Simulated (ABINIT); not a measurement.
# HfS2 (P-3m1) in ABINIT: single point with PBE

Aim: the single point of HfS2 with PBE.

All numbers are computed with ABINIT 10.8.3 (patched build); they aren't measurements. Logs are shortened: lines on timing, memory, paths and dates and some standing lists are left out, and cuts for length are marked. The log counts tension as positive stress, the text compression.

**What was measured.**

“Stress-Tuned Optical Transitions in Layered 1T-MX2 (M=Hf, Zr, Sn; X=S, Se) Crystals”, 2022, pmc:9565717 quotes, for a bulk crystal of HfS2: band gap 1.96 eV (indirect).

How close the calculation comes is told below.

### Step 1. Starting point

Symmetry: P-3m1, No. 164, trigonal system. The conventional cell has a = 3.640 Å, b = 3.640 Å, c = 6.056 Å, α = 90.00°, β = 90.00°, γ = 120.00°. Hf (site symmetry -3m) has 6 S at 2.54 Å as nearest neighbours. S (site symmetry 3m) has 3 Hf at 2.54 Å as nearest neighbours.

The cell is a database's computed one.

### Step 2. Single point, PBE

The input, run.abi:

```
# Pseudopotentials
pp_dirpath "./"
pseudos "Hf.upf, S.upf"

# Structure
acell 3*1.0
rprim
     6.8779684858     0.0000000000     0.0000000000
    -3.4389842429     5.9564954351     0.0000000000
     0.0000000000     0.0000000000    11.4433545989
ntypat 2
znucl 72 16
natom 3
typat 1 2 2
xred
     0.0000000000     0.0000000000     0.0000000000
     0.3333333333     0.6666666667     0.2360479500
     0.6666666667     0.3333333333     0.7639520500

# Plane-wave basis
ecut 26.0

# k points
kptopt 1
ngkpt 6 6 4
nshiftk 1
shiftk 0.0 0.0 0.0

# Exchange and correlation
ixc 11

# Bands and occupations
nband 16
occopt 3
tsmear 0.05 eV

# SCF cycle
nstep 100
tolvrs 1.0e-10

# Output
iomode 3
prtwf 0
prtden 0
prteig 0
prtebands 0
enunit 2
prtvol 2
```

Potentials or basis: PseudoDojo NC SR PBE v0.4.1 standard.

Command:

```
mpirun --bind-to none -np 4 abinit run.abi > log 2>&1
```

run.abo:

```text
.Version 10.8.3 of ABINIT
 Symmetries : space group P-3 m 1 (#164); Bravais hP (primitive hexag.)
================================================================================
 Values of the parameters that define the memory need of the present run
     intxc =       0    ionmov =       0      iscf =       7    lmnmax =       8
     lnmax =       8     mgfft =      54  mpssoang =       4    mqgrid =    3001
     natom =       3  nloc_mem =       1    nspden =       1   nspinor =       1
    nsppol =       1      nsym =      12    n1xccc =    2501    ntypat =       2
    occopt =       3   xclevel =       2
       mpw =        2994          nfft =       55296          nkpt =          24
================================================================================
================================================================================

--------------------------------------------------------------------------------
------------- Echo of variables that govern the present computation ------------
--------------------------------------------------------------------------------
 -outvars: echo values of preprocessed input variables --------
            acell      1.0000000000E+00  1.0000000000E+00  1.0000000000E+00 Bohr
              amu      1.78490000E+02  3.20660000E+01
             ecut      2.60000000E+01 Hartree
           enunit           2
              ixc          11
         kptrlatt        6    0    0      0    6    0      0    0    4
          kptrlen      4.12678109E+01
            natom           3
            nband          16
            ngfft          32      32      54
             nkpt          24
            nstep         100
             nsym          12
           ntypat           2
           occopt           3
           prtden           0
        prtebands           0
           prteig           0
           prtvol           2
            prtwf           0
            rprim      6.8779684858E+00  0.0000000000E+00  0.0000000000E+00
                      -3.4389842429E+00  5.9564954351E+00  0.0000000000E+00
                       0.0000000000E+00  0.0000000000E+00  1.1443354599E+01
          spgroup         164
           tolvrs      1.00000000E-10
           tsmear      1.83746611E-03 Hartree
            typat      1  2  2
           xangst      0.0000000000E+00  0.0000000000E+00  0.0000000000E+00
                       1.0173469168E-16  2.1013610926E+00  1.4294031062E+00
                       1.8198320888E+00  1.0506805463E+00  4.6261593597E+00
            xcart      0.0000000000E+00  0.0000000000E+00  0.0000000000E+00
                       1.9225070478E-16  3.9709969567E+00  2.7011803942E+00
[... 371 lines left out ...]
   1.45561    1.98638    3.22759    3.47376    5.91554    8.07414    8.34589   10.45337
 kpt#   4, nband= 16, wtk=  0.02083, kpt=  0.5000  0.0000  0.0000 (reduced coord)
 -57.59798  -26.32868  -26.21262  -26.18218   -7.35522   -6.92449   -0.37457    1.56121
   1.96343    2.02098    2.65872    3.16606    5.74229    8.48346    8.48757   10.81475
 kpt#   5, nband= 16, wtk=  0.04167, kpt=  0.1667  0.1667  0.0000 (reduced coord)
 -57.60030  -26.24925  -26.22718  -26.17517   -7.77075   -7.05207    0.80604    1.14947
   1.43180    2.08334    2.80370    3.91741    6.70168    7.23970    8.43347    9.39560
 kpt#   6, nband= 16, wtk=  0.08333, kpt=  0.3333  0.1667  0.0000 (reduced coord)
 -57.59798  -26.30405  -26.21355  -26.20656   -7.26256   -7.02781    0.10519    1.17174
[... 40 lines left out ...]
 kpt#  20, nband= 16, wtk=  0.04167, kpt=  0.3333  0.0000  0.5000 (reduced coord)
 -57.59953  -26.28223  -26.22207  -26.17148   -7.52779   -7.13476    0.24021    0.91395
   1.92627    2.23768    3.31606    3.53895    5.79849    8.13057    8.36926   10.16011
 kpt#  21, nband= 16, wtk=  0.02083, kpt=  0.5000  0.0000  0.5000 (reduced coord)
 -57.59798  -26.32858  -26.21269  -26.18214   -7.41199   -6.84729   -0.46512    1.10159
   1.85734    2.13338    3.34015    3.49729    5.60014    8.47143    8.52723   10.34080
 kpt#  22, nband= 16, wtk=  0.04167, kpt=  0.1667  0.1667  0.5000 (reduced coord)
 -57.60030  -26.24924  -26.22731  -26.17518   -7.63375   -7.21451    0.71571    0.89923
   1.85336    2.39813    2.75087    3.69528    6.88422    6.93537    8.56337    9.60080
 kpt#  23, nband= 16, wtk=  0.08333, kpt=  0.3333  0.1667  0.5000 (reduced coord)
 -57.59798  -26.30405  -26.21362  -26.20655   -7.28341   -7.00017    0.03162    0.87906
   1.84542    2.28149    2.53162    3.27212    6.46414    7.85379    8.48029    9.93033
 kpt#  24, nband= 16, wtk=  0.01389, kpt=  0.3333  0.3333  0.5000 (reduced coord)
 -57.59720  -26.27018  -26.27018  -26.20848   -7.04762   -7.04762    0.70381    0.81453
   0.81453    2.38286    2.64495    2.64495    7.20401    7.87247    7.87247   10.63505
 Total charge density [el/Bohr^3]
)     Maximum=    6.5976E-01  at reduced coord.    0.9375    0.8750    0.9630
)Next maximum=    6.5976E-01  at reduced coord.    0.9375    0.0625    0.9630
)     Minimum=    1.1248E-03  at reduced coord.    0.0000    0.0000    0.5000
)Next minimum=    1.1441E-03  at reduced coord.    0.0313    0.0000    0.5000
   Integrated=    2.4000E+01

--- !EnergyTerms
iteration_state     : {dtset: 1, }
comment             : Components of total free energy in Hartree
kinetic             :  2.21199660328600E+01
hartree             :  1.85243153360107E+01
xc                  : -2.06278084113482E+01
Ewald energy        : -4.65583702364969E+01
psp_core            :  2.04671576845084E+00
local_psp           : -5.99425908393407E+01
non_local_psp       :  5.77795918886977E+00
internal            : -7.86598131609944E+01
'-kT*entropy'       : -1.92837088275358E-08
total_energy        : -7.86598131802781E+01
total_energy_eV     : -2.14044255848525E+03
band_energy         : -1.02172384397002E+01
...

 Cartesian components of stress tensor (hartree/bohr^3)
  sigma(1 1)= -4.99962665E-05  sigma(3 2)=  0.00000000E+00
  sigma(2 2)= -4.99962665E-05  sigma(3 1)=  0.00000000E+00
  sigma(3 3)= -7.27374499E-05  sigma(2 1)=  0.00000000E+00

-Cartesian components of stress tensor (GPa)         [Pressure=  1.6940E+00 GPa]
- sigma(1 1)= -1.47094095E+00  sigma(3 2)=  0.00000000E+00
- sigma(2 2)= -1.47094094E+00  sigma(3 1)=  0.00000000E+00
- sigma(3 3)= -2.14000966E+00  sigma(2 1)=  0.00000000E+00

== END DATASET(S) ==============================================================
================================================================================

 -outvars: echo values of variables after computation  --------
            acell      1.0000000000E+00  1.0000000000E+00  1.0000000000E+00 Bohr
           etotal     -7.8659813180E+01
            fcart      6.5248075036E-29  7.5341987373E-30 -0.0000000000E+00
                      -5.2198460029E-29 -2.4109435959E-28  3.6685390791E-03
                      -1.3049615007E-29  2.3356016086E-28 -3.6685390791E-03
            rprim      6.8779684858E+00  0.0000000000E+00  0.0000000000E+00
                      -3.4389842429E+00  5.9564954351E+00  0.0000000000E+00
                       0.0000000000E+00  0.0000000000E+00  1.1443354599E+01
           strten     -4.9996266534E-05 -4.9996266489E-05 -7.2737449941E-05
                       0.0000000000E+00  0.0000000000E+00  0.0000000000E+00
           xangst      0.0000000000E+00  0.0000000000E+00  0.0000000000E+00
                       1.0173469168E-16  2.1013610926E+00  1.4294031062E+00
                       1.8198320888E+00  1.0506805463E+00  4.6261593597E+00
             xred      0.0000000000E+00  0.0000000000E+00  0.0000000000E+00
                       3.3333333333E-01  6.6666666667E-01  2.3604795000E-01
                       6.6666666667E-01  3.3333333333E-01  7.6395205000E-01
 Calculation completed.
```

Wall time 9.6 s (4 MPI ranks of Arm Neoverse V2, shared host); peak memory 0.28 GiB.

What came out:

```
Free energy                                           : -2140.4426 eV
Pressure                                              : 1.7 GPa
Largest force                                         : 0.189 eV/Å
Band gap on the k mesh                                : 1.24 eV, indirect (least direct gap 2.00 eV)
Valence electrons inside the program's atomic spheres : Hf 8.33; S 3.96
```

Forces in eV/Å, atoms in the order of the input:
```
Hf   0.000  0.000  0.000
S    0.000  0.000  0.189
S    0.000  0.000 -0.189
```

Caveat: spin-orbit coupling is left out, which moves the levels of the heavy elements; this functional lacks dispersion, which binds the layers, so the pressure and a relaxed spacing across them are unreliable.

### Step 3. How close it comes

Step 2. Measured gap of HfS2: 1.96 eV (indirect; quoted in “Stress-Tuned Optical Transitions in Layered 1T-MX2 (M=Hf, Zr, Sn; X=S, Se) Crystals”, 2022, pmc:9565717). This calculation gives 1.24 eV (-0.72 eV). Spin-orbit coupling on Hf is left out. The value is that of PBE on a finite k mesh, which can miss the band edges, without temperature or zero-point motion. Semilocal functionals fall short of measured gaps as a rule. The cell is a database's relaxed one, not the measured one, which moves gaps too.
